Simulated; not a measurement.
Debugging a calculation of Zr3Si2

Intended: Zr3Si2, PBE, plane waves and PAW. The input:

```yaml
crystal:
  lattice:
    - [7.10277134, 0.0, 0.0]
    - [0.0, 7.10277134, 0.0]
    - [0.0, 0.0, 3.71373656]
  atoms:
    - { symbol: Zr, position: [1.2364, 4.7878, 1.8569] }
    - { symbol: Zr, position: [5.8664, 2.315, 1.8569] }
    - { symbol: Zr, position: [2.315, 1.2364, 1.8569] }
    - { symbol: Zr, position: [4.7878, 5.8664, 1.8569] }
    - { symbol: Zr, position: [0.0, 0.0, 0.0] }
    - { symbol: Zr, position: [3.5514, 3.5514, 0.0] }
    - { symbol: Si, position: [4.4169, 0.8655, 0.0] }
    - { symbol: Si, position: [2.6859, 6.2373, 0.0] }
    - { symbol: Si, position: [6.2373, 4.4169, 0.0] }
    - { symbol: Si, position: [0.8655, 2.6859, 0.0] }
basis:
  ecutwfc: 420
kpoints:
  mp_grid: { grid: [4, 4, 6] }
hamiltonian:
  xc: pbe
scf:
  occupations: { method: gaussian, width: 0.1 }
  max_iter: 75
output:
  forces: true
  stress: true
  eigenvalues: true
```

Command:

```bash
dft run input.yaml --threads 2 --pin off --max-ram 5120MiB --backend cpu --events-out ev --progress --plain --runs-dir out
```

Output, shortened (HF is the Harris–Foulkes energy, dr2 the density residual in eV):

```text
Pseudopotential: Zr, paw, valence charge 12, recommended cutoff 420 eV (normal)
Pseudopotential: Si, paw, valence charge 4, recommended cutoff 420 eV (normal)
Crystal: 10 atoms, lattice volume = 187.356 Å³
Basis set: ecut = 420 eV, 3673 PW (Γ), exchange–correlation on 96×96×50 points (8 copies of the dense FFT grid, shifted against one another)
Bands: 54, of which v1, the nominal top of the filled ones, is band 44 counted from 1 (43 counted from 0)
Symmetry: 1 space group operations
Space group: P1 (ITA 1), of the structure as read, at distance tolerance 5.7e-5 Å
k-points: 52 of 96 (time reversal used)
Initial density: superposition of atomic densities, corrected by the library's trained network
SCF iter   1: HF=-27566.323837 eV  Δρ=4.01e-2  dr2=1.04e1
SCF iter   2: HF=-27565.329432 eV  Δρ=2.10e-2  dr2=3.22e0
SCF iter   3: HF=-27564.937331 eV  Δρ=3.59e-3  dr2=8.21e-2
SCF iter   4: HF=-27564.925344 eV  Δρ=1.02e-3  dr2=4.67e-3
   ...
SCF iter   7: HF=-27564.924723 eV  Δρ=2.16e-5  dr2=1.64e-6
SCF iter   8: HF=-27564.924723 eV  Δρ=6.48e-6  dr2=1.71e-7
SCF iter   9: F=-27564.924723 eV  HF=-27564.924723 eV  Δρ=1.68e-6  dr2=1.32e-8
SCF 1 converged in 9 iterations: F = -27564.924723 eV  dr2 = 1.32e-8
SCF converged after 9 iterations
Free energy (F): -27564.924723 eV
E sigma→0 (E₀):  -27564.905493 eV
Entropy (-TS):   -0.038460 eV (-3.846 meV/atom)
Fermi energy:    12.735052 eV
--- Forces (eV/Å), atoms counted from 1 ---
  atom   1  Zr   -47.94455015   -23.65084004   -23.17834245
  atom   2  Zr    49.96522343    23.29857428   -22.78324109
  atom   3  Zr    22.37295214   -51.45142391   -22.24312783
  atom   4  Zr   -36.93280244    39.74541058   -28.85272143
  atom   5  Zr    15.45344983    11.46194030     9.97685265
  atom   6  Zr    -0.74985186    -0.35321010     2.18670420
  atom   7  Si    48.78466013    23.95577282    21.05615414
  atom   8  Si   -49.81792389   -23.16661862    21.34539563
  atom   9  Si   -24.18847345    49.68252350    21.42976128
  atom  10  Si    23.05730623   -49.52213741    21.06254983
--- Stress (GPa, compression-positive) ---
      173.828081       9.812524       5.545840
        9.812524     162.817335       5.544635
        5.545840       5.544635      33.818331
  P = ⅓ Tr σ = 123.4879 GPa (1234.879 kbar)
```

**Question.** The run converged, but its numbers aren't those of the intended crystal and state. Why?

**Answer.** The fault is Cartesian positions typed as fractional ones. The positions, taken modulo the cell, no longer form the crystal. The cure is fractional positions.

The change to the input (which also takes the mesh and iteration limit of the reference run):

```diff
 crystal:
   atoms:
-    - { symbol: Zr, position: [1.2364, 4.7878, 1.8569] }
-    - { symbol: Zr, position: [5.8664, 2.315, 1.8569] }
-    - { symbol: Zr, position: [2.315, 1.2364, 1.8569] }
-    - { symbol: Zr, position: [4.7878, 5.8664, 1.8569] }
+    - { symbol: Zr, position: [0.17407467, 0.67407467, 0.5] }
+    - { symbol: Zr, position: [0.82592533, 0.32592533, 0.5] }
+    - { symbol: Zr, position: [0.32592533, 0.17407467, 0.5] }
+    - { symbol: Zr, position: [0.67407467, 0.82592533, 0.5] }
-    - { symbol: Zr, position: [3.5514, 3.5514, 0.0] }
-    - { symbol: Si, position: [4.4169, 0.8655, 0.0] }
-    - { symbol: Si, position: [2.6859, 6.2373, 0.0] }
-    - { symbol: Si, position: [6.2373, 4.4169, 0.0] }
-    - { symbol: Si, position: [0.8655, 2.6859, 0.0] }
+    - { symbol: Zr, position: [0.5, 0.5, 0.0] }
+    - { symbol: Si, position: [0.62185435, 0.12185435, 0.0] }
+    - { symbol: Si, position: [0.37814565, 0.87814565, 0.0] }
+    - { symbol: Si, position: [0.87814565, 0.62185435, 0.0] }
+    - { symbol: Si, position: [0.12185435, 0.37814565, 0.0] }
 kpoints:
-  mp_grid: { grid: [4, 4, 6] }
+  mp_grid: { grid: [6, 6, 10] }
 scf:
-  max_iter: 75
```

The mended run converges, with a pressure of 0.12 GPa, a largest force of 0.079 eV/Å, no gap. The faulty run's energy lay 9.03 eV per atom higher.

The mended run took 69 s on 2 threads of AMD EPYC (Zen 3), on a shared host, peak memory 0.76 GiB.